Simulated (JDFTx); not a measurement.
# Pa (I4/mmm) in JDFTx: a series of runs

The runs below take Pa through equation of state, with BLYP.

Everything below comes from runs of JDFTx 1.7.0 (patched build). Logs are shortened: lines on timing, memory, paths and dates and some standing lists are left out, and cuts for length are marked. The log counts tension as positive stress, the text compression.

## Step 1: Starting point

It takes space group I4/mmm (No. 139, tetragonal). The conventional cell has a = 3.925 Å, b = 3.925 Å, c = 3.238 Å, α = 90.00°, β = 90.00°, γ = 90.00°. Around Pa (site symmetry 4/mmm) lie 10 Pa at 3.21 to 3.24 Å.

## Step 2: Equation of state, BLYP, 23.94 Å³/atom

Contents of Pa.in:

```
lattice \
   -3.6584653277     3.6584653277     3.6584653277 \
    3.6584653277    -3.6584653277     3.6584653277 \
    3.0181173837     3.0181173837    -3.0181173837
coords-type Cartesian
ion Pa     0.0000000000     0.0000000000     0.0000000000 1

ion-species pseudo/Pa.upf
elec-cutoff 42 210
elec-ex-corr gga-x-b88 gga-c-lyp
kpoint 0.5 0.5 0.5 1
kpoint-folding 7 7 7
elec-smearing Gauss 0.0036749322
elec-n-bands 18
electronic-SCF nIterations 100 energyDiffThreshold 1e-09
electronic-minimize nIterations 30 energyDiffThreshold 1e-7
forces-output-coords Cartesian

dump-name run.$VAR
dump End Ecomponents EigStats BandEigs Kpoints Forces Stress
```

Potentials or basis: unnamed-code-NC-SR-PBE.

Launch:

```sh
> jdftx -c 1 -i Pa.in -o Pa.out
```

The program printed:

```text
[... set-up lines left out ...]
LCAOMinimize: Iter:   0  F: -189.0876733909918244  |grad|_K:  4.080e-03  alpha:  1.000e+00
	FillingsUpdate:  mu: +0.860692787  nElectrons: 23.000000
LCAOMinimize: Iter:   1  F: -189.1531438495468649  |grad|_K:  3.617e-03  alpha:  1.800e-01  linmin: -1.459e-01  cgtest:  8.360e-01
LCAOMinimize: 	Predicted alpha/alphaT>3.000000, increasing alphaT to 5.399192e-01.
[... 22 lines of inner loops ...]
LCAOMinimize: Iter:   8  F: -189.2665048811633994  |grad|_K:  1.179e-06  alpha:  5.125e-01  linmin: -1.294e-04  cgtest: -3.346e-02
	FillingsUpdate:  mu: +0.955604906  nElectrons: 23.000000
LCAOMinimize: Iter:   9  F: -189.2665048905722927  |grad|_K:  4.297e-07  alpha:  6.407e-01  linmin:  1.447e-03  cgtest: -4.528e-03
LCAOMinimize: Converged (|Delta F|<1.000000e-06 for 2 iters).

-------- Electronic minimization -----------
Will mix electronic density at each iteration.
	FillingsUpdate:  mu: +0.955604906  nElectrons: 23.000000
	FillingsUpdate:  mu: +0.952941954  nElectrons: 23.000000
SCF: Cycle:  0   F: -189.301793912335000   dF: -3.529e-02   |Residual|: 2.404e-02   |deigs|: 3.376e-03
	FillingsUpdate:  mu: +0.954362367  nElectrons: 23.000000
SCF: Cycle:  1   F: -189.303952235662109   dF: -2.158e-03   |Residual|: 1.480e-02   |deigs|: 3.149e-03
	FillingsUpdate:  mu: +0.954558638  nElectrons: 23.000000
SCF: Cycle:  2   F: -189.304239211781407   dF: -2.870e-04   |Residual|: 4.186e-03   |deigs|: 4.932e-04
	FillingsUpdate:  mu: +0.954415518  nElectrons: 23.000000
SCF: Cycle:  3   F: -189.304283151597247   dF: -4.394e-05   |Residual|: 1.078e-03   |deigs|: 3.311e-04
	FillingsUpdate:  mu: +0.954379620  nElectrons: 23.000000
SCF: Cycle:  4   F: -189.304297323430035   dF: -1.417e-05   |Residual|: 2.930e-04   |deigs|: 1.297e-04
	FillingsUpdate:  mu: +0.954404228  nElectrons: 23.000000
SCF: Cycle:  5   F: -189.304303916206550   dF: -6.593e-06   |Residual|: 3.154e-04   |deigs|: 4.704e-05
	FillingsUpdate:  mu: +0.954364395  nElectrons: 23.000000
SCF: Cycle:  6   F: -189.304308363855654   dF: -4.448e-06   |Residual|: 3.040e-04   |deigs|: 7.107e-05
	FillingsUpdate:  mu: +0.954329305  nElectrons: 23.000000
SCF: Cycle:  7   F: -189.304311242509044   dF: -2.879e-06   |Residual|: 2.670e-04   |deigs|: 6.530e-05
	FillingsUpdate:  mu: +0.954292902  nElectrons: 23.000000
SCF: Cycle:  8   F: -189.304313383361915   dF: -2.141e-06   |Residual|: 1.997e-04   |deigs|: 6.722e-05
	FillingsUpdate:  mu: +0.954233389  nElectrons: 23.000000
SCF: Cycle:  9   F: -189.304315032376905   dF: -1.649e-06   |Residual|: 3.496e-05   |deigs|: 1.108e-04
	FillingsUpdate:  mu: +0.954250503  nElectrons: 23.000000
SCF: Cycle: 10   F: -189.304315848925143   dF: -8.165e-07   |Residual|: 1.643e-04   |deigs|: 3.322e-05
	FillingsUpdate:  mu: +0.954254169  nElectrons: 23.000000
SCF: Cycle: 11   F: -189.304316216059220   dF: -3.671e-07   |Residual|: 2.564e-04   |deigs|: 7.177e-06
	FillingsUpdate:  mu: +0.954254533  nElectrons: 23.000000
SCF: Cycle: 12   F: -189.304316593119125   dF: -3.771e-07   |Residual|: 3.727e-04   |deigs|: 1.809e-06
	FillingsUpdate:  mu: +0.954243912  nElectrons: 23.000000
SCF: Cycle: 13   F: -189.304316877735630   dF: -2.846e-07   |Residual|: 3.769e-04   |deigs|: 1.910e-05
	FillingsUpdate:  mu: +0.954209167  nElectrons: 23.000000
SCF: Cycle: 14   F: -189.304317160689550   dF: -2.830e-07   |Residual|: 2.109e-04   |deigs|: 6.517e-05
	FillingsUpdate:  mu: +0.954210770  nElectrons: 23.000000
SCF: Cycle: 15   F: -189.304317217915212   dF: -5.723e-08   |Residual|: 2.480e-04   |deigs|: 3.348e-06
	FillingsUpdate:  mu: +0.954207373  nElectrons: 23.000000
SCF: Cycle: 16   F: -189.304317295507929   dF: -7.759e-08   |Residual|: 2.735e-04   |deigs|: 6.201e-06
	FillingsUpdate:  mu: +0.954201873  nElectrons: 23.000000
SCF: Cycle: 17   F: -189.304317361103244   dF: -6.560e-08   |Residual|: 2.583e-04   |deigs|: 1.038e-05
	FillingsUpdate:  mu: +0.954207192  nElectrons: 23.000000
SCF: Cycle: 18   F: -189.304317351940426   dF: +9.163e-09   |Residual|: 3.058e-04   |deigs|: 9.959e-06
	FillingsUpdate:  mu: +0.954200396  nElectrons: 23.000000
SCF: Cycle: 19   F: -189.304317386557784   dF: -3.462e-08   |Residual|: 2.890e-04   |deigs|: 1.274e-05
	FillingsUpdate:  mu: +0.954196118  nElectrons: 23.000000
SCF: Cycle: 20   F: -189.304317409520394   dF: -2.296e-08   |Residual|: 2.695e-04   |deigs|: 8.071e-06
	FillingsUpdate:  mu: +0.954167121  nElectrons: 23.000000
SCF: Cycle: 21   F: -189.304317501901096   dF: -9.238e-08   |Residual|: 1.053e-04   |deigs|: 5.443e-05
	FillingsUpdate:  mu: +0.954175440  nElectrons: 23.000000
SCF: Cycle: 22   F: -189.304317488637963   dF: +1.326e-08   |Residual|: 1.506e-04   |deigs|: 1.544e-05
	FillingsUpdate:  mu: +0.954166322  nElectrons: 23.000000
SCF: Cycle: 23   F: -189.304317506984717   dF: -1.835e-08   |Residual|: 1.047e-04   |deigs|: 1.703e-05
	FillingsUpdate:  mu: +0.954156646  nElectrons: 23.000000
SCF: Cycle: 24   F: -189.304317520874719   dF: -1.389e-08   |Residual|: 4.928e-05   |deigs|: 1.809e-05
	FillingsUpdate:  mu: +0.954152422  nElectrons: 23.000000
SCF: Cycle: 25   F: -189.304317524550839   dF: -3.676e-09   |Residual|: 2.714e-05   |deigs|: 7.801e-06
	FillingsUpdate:  mu: +0.954148242  nElectrons: 23.000000
SCF: Cycle: 26   F: -189.304317526907056   dF: -2.356e-09   |Residual|: 5.131e-06   |deigs|: 7.782e-06
	FillingsUpdate:  mu: +0.954147869  nElectrons: 23.000000
SCF: Cycle: 27   F: -189.304317527583720   dF: -6.767e-10   |Residual|: 4.970e-06   |deigs|: 6.981e-07
	FillingsUpdate:  mu: +0.954144648  nElectrons: 23.000000
SCF: Cycle: 28   F: -189.304317527565900   dF: +1.782e-11   |Residual|: 2.111e-05   |deigs|: 5.984e-06
	FillingsUpdate:  mu: +0.954148222  nElectrons: 23.000000
SCF: Cycle: 29   F: -189.304317528648397   dF: -1.082e-09   |Residual|: 4.083e-06   |deigs|: 6.697e-06
	FillingsUpdate:  mu: +0.954148440  nElectrons: 23.000000
SCF: Cycle: 30   F: -189.304317528820945   dF: -1.725e-10   |Residual|: 3.948e-06   |deigs|: 4.044e-07
	FillingsUpdate:  mu: +0.954148058  nElectrons: 23.000000
SCF: Cycle: 31   F: -189.304317528940459   dF: -1.195e-10   |Residual|: 3.926e-06   |deigs|: 7.319e-07
SCF: Converged (|Delta E|<1.000000e-09 for 2 iters).

Setting wave functions to eigenvectors of Hamiltonian

# Stress tensor in Cartesian coordinates [Eh/a0^3]:
[ -0.000526925            0            0  ]
[            0 -0.000526925            0  ]
[            0            0 -0.000200261  ]

# Ionic positions in cartesian coordinates:
ion Pa   0.000000000000000   0.000000000000000   0.000000000000000 1

# Forces in Cartesian coordinates:
force Pa   0.000000000000000   0.000000000000000  -0.000000000000000 1

# Energy components:
   Eewald =     -140.0578824793697947
       EH =       34.5921440647505776
     Eloc =     -122.5645839792748433
      Enl =      -13.6462070742111639
      Exc =      -20.6470255443069313
 Exc_core =        3.7739308394664928
       KE =       69.2472435964875501
-------------------------------------
     Etot =     -189.3023805764580914
       TS =        0.0019369524823628
-------------------------------------
        F =     -189.3043175289404587

IonicMinimize: Iter:   0  F: -189.304317528940459  |grad|_K:  0.000e+00
IonicMinimize: Converged (|grad|_K<1.000000e-04).

#--- Lowdin population analysis ---
# oxidation-state Pa +0.015

Dumping 'run.eigStats' ...
	eMin: -2.334872 at state 39 ( [ +0.500000 +0.500000 +0.500000 ] spin 0 )
	HOMO: +0.952342 at state 30 ( [ +0.214286 -0.357143 +0.357143 ] spin 0 )
	mu  : +0.954148
	LUMO: +0.954483 at state 29 ( [ +0.214286 +0.500000 -0.357143 ] spin 0 )
	eMax: +1.099667 at state 26 ( [ +0.214286 +0.214286 -0.214286 ] spin 0 )
	HOMO-LUMO gap: +0.002141
	Optical gap  : +0.005457 at state 30 ( [ +0.214286 -0.357143 +0.357143 ] spin 0 )
Done!
```

Wall time 2.4 min (1 thread of Arm Neoverse V1, shared host); peak memory 0.11 GiB.

Results:

```
Free energy            : -5151.2329 eV
Pressure               : 12.3 GPa
Band gap on the k mesh : none (metal or under the smearing width)
```

Caveat: the k mesh is coarse (spacing up to 0.36 Å⁻¹), so the values aren't converged; the potentials were made for another functional, which shifts forces and pressure; spin-orbit coupling is left out, which moves the levels of the heavy elements.

## Step 3: Equation of state, BLYP, 24.44 Å³/atom (volume scaled by 0.98)

Pa.in: that of step 2 with these lines changed.

```diff
@@ -1,5 +1,5 @@
 lattice \
-   -3.6584653277     3.6584653277     3.6584653277 \
-    3.6584653277    -3.6584653277     3.6584653277 \
-    3.0181173837     3.0181173837    -3.0181173837
+   -3.6836969205     3.6836969205     3.6836969205 \
+    3.6836969205    -3.6836969205     3.6836969205 \
+    3.0389326442     3.0389326442    -3.0389326442
 coords-type Cartesian
```

Potentials or basis: unnamed-code-NC-SR-PBE.

Launch:

```sh
> jdftx -c 1 -i Pa.in -o Pa.out
```

Run time: 2.6 min. Hardware: 1 thread of Arm Neoverse V1, shared host; peak memory 0.11 GiB.

The run converged. Its results:

| Quantity | Value |
| --- | --- |
| Free energy | -5151.2673 eV |
| Pressure | 9.7 GPa |
| Band gap on the k mesh | none (metal or under the smearing width) |

Caveat: the k mesh is coarse (spacing up to 0.36 Å⁻¹), so the values aren't converged; the potentials were made for another functional, which shifts forces and pressure; spin-orbit coupling is left out, which moves the levels of the heavy elements.

## Step 4: Equation of state, BLYP, 24.94 Å³/atom

Pa.in: that of step 3 with these lines changed.

```diff
@@ -1,5 +1,5 @@
 lattice \
-   -3.6836969205     3.6836969205     3.6836969205 \
-    3.6836969205    -3.6836969205     3.6836969205 \
-    3.0389326442     3.0389326442    -3.0389326442
+   -3.7085875196     3.7085875196     3.7085875196 \
+    3.7085875196    -3.7085875196     3.7085875196 \
+    3.0594665958     3.0594665958    -3.0594665958
 coords-type Cartesian
```

Launch:

```sh
> jdftx -c 1 -i Pa.in -o Pa.out
```

Run time: 2.5 min. Hardware: 1 thread of Arm Neoverse V1, shared host; peak memory 0.11 GiB.

Results (log left out):

| Property | Result |
| --- | --- |
| Free energy | -5151.2943 eV |
| Pressure | 7.5 GPa |
| Band gap on the k mesh | none (metal or under the smearing width) |

Caveat: the k mesh is coarse; the potentials were made for another functional, which shifts forces and pressure; spin-orbit coupling is left out, which moves the levels of the heavy elements.

## Step 5: Equation of state, BLYP, 25.44 Å³/atom (volume scaled by 1.02)

Pa.in: that of step 4 with these lines changed.

```diff
@@ -1,5 +1,5 @@
 lattice \
-   -3.7085875196     3.7085875196     3.7085875196 \
-    3.7085875196    -3.7085875196     3.7085875196 \
-    3.0594665958     3.0594665958    -3.0594665958
+   -3.7331484176     3.7331484176     3.7331484176 \
+    3.7331484176    -3.7331484176     3.7331484176 \
+    3.0797285545     3.0797285545    -3.0797285545
 coords-type Cartesian
```

Launch:

```sh
> jdftx -c 1 -i Pa.in -o Pa.out
```

Run time: 2.5 min. Hardware: 1 thread of Arm Neoverse V1, shared host; peak memory 0.12 GiB.

Results (log left out):

| Property | Result |
| --- | --- |
| Free energy | -5151.3145 eV |
| Pressure | 5.4 GPa |
| Band gap on the k mesh | none (metal or under the smearing width) |

Caveat: the k mesh is coarse; the potentials were made for another functional, which shifts forces and pressure; spin-orbit coupling is left out, which moves the levels of the heavy elements.

## Step 6: Equation of state, BLYP, 25.94 Å³/atom (volume scaled by 1.04)

Pa.in: that of step 5 with these lines changed.

```diff
@@ -1,5 +1,5 @@
 lattice \
-   -3.7331484176     3.7331484176     3.7331484176 \
-    3.7331484176    -3.7331484176     3.7331484176 \
-    3.0797285545     3.0797285545    -3.0797285545
+   -3.7573903204     3.7573903204     3.7573903204 \
+    3.7573903204    -3.7573903204     3.7573903204 \
+    3.0997273522     3.0997273522    -3.0997273522
 coords-type Cartesian
```

Potentials or basis: unnamed-code-NC-SR-PBE.

Launch:

```sh
> jdftx -c 1 -i Pa.in -o Pa.out
```

Wall time 2.7 min (1 thread of Arm Neoverse V1, shared host); peak memory 0.12 GiB.

The run converged. Its results:

| Quantity | Value |
| --- | --- |
| Free energy | -5151.3287 eV |
| Pressure | 3.6 GPa |
| Band gap on the k mesh | none (metal or under the smearing width) |

Caveat: the k mesh is coarse; the potentials were made for another functional, which shifts forces and pressure; spin-orbit coupling is left out, which moves the levels of the heavy elements.

## Step 7: Equation of state, BLYP, 26.44 Å³/atom (volume scaled by 1.06)

Pa.in: that of step 6 with these lines changed.

```diff
@@ -1,5 +1,5 @@
 lattice \
-   -3.7573903204     3.7573903204     3.7573903204 \
-    3.7573903204    -3.7573903204     3.7573903204 \
-    3.0997273522     3.0997273522    -3.0997273522
+   -3.7813233880     3.7813233880     3.7813233880 \
+    3.7813233880    -3.7813233880     3.7813233880 \
+    3.1194713708     3.1194713708    -3.1194713708
 coords-type Cartesian
```

Launch:

```sh
> jdftx -c 1 -i Pa.in -o Pa.out
```

Wall time 3.5 min (1 thread of Arm Neoverse V1, shared host); peak memory 0.12 GiB.

The run converged. Its results:

* Free energy: -5151.3373 eV
* Pressure: 1.9 GPa
* Band gap on the k mesh: none (metal or under the smearing width)

Caveat: the k mesh is coarse; the potentials were made for another functional, which shifts forces and pressure; spin-orbit coupling is left out, which moves the levels of the heavy elements.

## Step 8: Equation of state, BLYP

This step only gathers the single runs of the series.

What came out:

- Equilibrium volume: 27.07 Å³/atom (rough: see the caveat)
- Bulk modulus at fixed shape and positions: 78 GPa (rough)

Energy against volume, from the lowest point:
```
volume (Å³/atom)  energy (meV/atom)
          23.944             104.36
          24.443              69.94
          24.942              42.99
          25.441              22.80
          25.939               8.52
          26.438               0.00
```

Caveat: the k mesh is coarse; the minimum lies near or beyond the end of the volumes run; the cell was scaled at fixed shape and fractional positions, which overstates the stiffness of a crystal with free parameters, most of all of layers and chains; the potentials were made for another functional, which shifts forces and pressure; spin-orbit coupling is left out, which moves the levels of the heavy elements.

## Step 9: For comparison

An earlier run on the cell as given: functional PBE; potentials or basis unnamed-code-NC-SR-PBE; cutoff 1143 eV; density cutoff 4572 eV; k mesh 11 × 11 × 11; occupations fermi-dirac, width 0.05 eV; no spin polarisation.

- Pressure: -0.8 GPa
- Band gap on the k mesh: none (metal or under the smearing width)
